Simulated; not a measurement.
# Trial structures of Al5W: starts and ends

Method: DFT PBE, scalar-relativistic, plane waves, PAW. All cells share a 420 eV cutoff and Γ-centred k meshes spaced at most about 0.3 Å⁻¹ (about 0.25 or finer for metals, 2π included). No spin polarisation in the final relaxations.

Each guess was relaxed in cell and atoms at zero pressure, within the symmetry of its start. Temperature and zero-point effects are left out. Coordination counts all near atoms (those within 1.25 times the shortest distance at each site; a plus sign parts nearer from farther groups; a slash parts the counts of unlike sites).

```json
{"guess": "1", "made from": "random cell", "start group": "P-6", "V start (Å³/atom)": "16.4", "end group": "?", "V end (Å³/atom)": "?", "coordination at the end": "?", "gap on mesh (eV)": "?", "E over the lowest end (meV/atom)": "?"}
{"guess": "2", "made from": "random cell", "start group": "I4/mmm", "V start (Å³/atom)": "19.4", "end group": "I4/mmm", "V end (Å³/atom)": "23.5", "coordination at the end": "Al 2, W 6", "gap on mesh (eV)": "0", "E over the lowest end (meV/atom)": "865"}
{"guess": "3", "made from": "a Materials Project cell", "start group": "P6_322", "V start (Å³/atom)": "15.1", "end group": "P6_322", "V end (Å³/atom)": "15.5", "coordination at the end": "Al 12, W 12", "gap on mesh (eV)": "0", "E over the lowest end (meV/atom)": "0"}
{"guess": "4", "made from": "random cell", "start group": "P-6m2", "V start (Å³/atom)": "15.5", "end group": "P-6m2", "V end (Å³/atom)": "21.4", "coordination at the end": "Al 2+3/3+6/10, W 5+6", "gap on mesh (eV)": "0", "E over the lowest end (meV/atom)": "432"}
```

Guess 1 as it starts:

```
Al W
1.0
     4.37469    0.00000    0.00000
    -2.18735    3.78859    0.00000
     0.00000    0.00000    5.92586
Al W
5 1
Direct
  0.66667 0.33333 0.50000
  0.22829 0.33457 0.50000
  0.66543 0.89373 0.50000
  0.10627 0.77171 0.50000
  0.66667 0.33333 0.00000
  0.33333 0.66667 0.00000
```

**Question.** Predict the end of this guess and its energy over the lowest end.

**Answer.** It ends in space group P-6m2 (No. 187), with a = 5.296 Å, c = 4.824 Å, 19.5 Å³/atom and no gap. It lies 0.92 eV/atom over the lowest end, above guess 2 and so the highest of the set. Counting all near atoms, this end has Al 2/8, W 9 and the lowest (guess 3) has Al 12, W 12.

```cif
data_structure
_symmetry_space_group_name_H-M 'P-6m2'
_symmetry_Int_Tables_number 187
_cell_length_a 5.2963
_cell_length_b 5.2963
_cell_length_c 4.8237
_cell_angle_alpha 90.000
_cell_angle_beta 90.000
_cell_angle_gamma 120.000
_cell_volume 117.18
loop_
_atom_site_label
_atom_site_type_symbol
_atom_site_symmetry_multiplicity
_atom_site_Wyckoff_symbol
_atom_site_fract_x
_atom_site_fract_y
_atom_site_fract_z
_atom_site_occupancy
Al1 Al 1 d 0.33333 0.66667 0.50000 1
Al2 Al 3 k 0.83541 0.67082 0.50000 1
Al3 Al 1 c 0.33333 0.66667 0.00000 1
W1 W 1 a 0.00000 0.00000 0.00000 1
```

Formation energies are uncorrected and refer to the elements' standard structures at the same level.

**Question.** Is the lowest end bound against the elements?

**Answer.** Yes: its formation energy is −0.15 eV/atom. It lies below the elements, which doesn't yet make it stable against other compounds or structures.

These runs have no spin–orbit coupling, which can matter for W. Cells relaxed within their symmetry can be saddle points. Some candidate types were left out of the draw beforehand, so a known form may be missing.

Timing: 4 of the runs behind this (PBE cell relaxation; inputs of 6 to 12 atoms) took 82 s to 3 min of wall time each, on one thread of Intel Xeon Platinum 8259CL (Skylake/Cascade Lake). Launch command: `dft run input.yaml --threads 1 --pin off --max-ram 2560MiB --backend cpu --events-out ev --progress --plain --runs-dir out`. The hosts were shared, and the program was a development build.
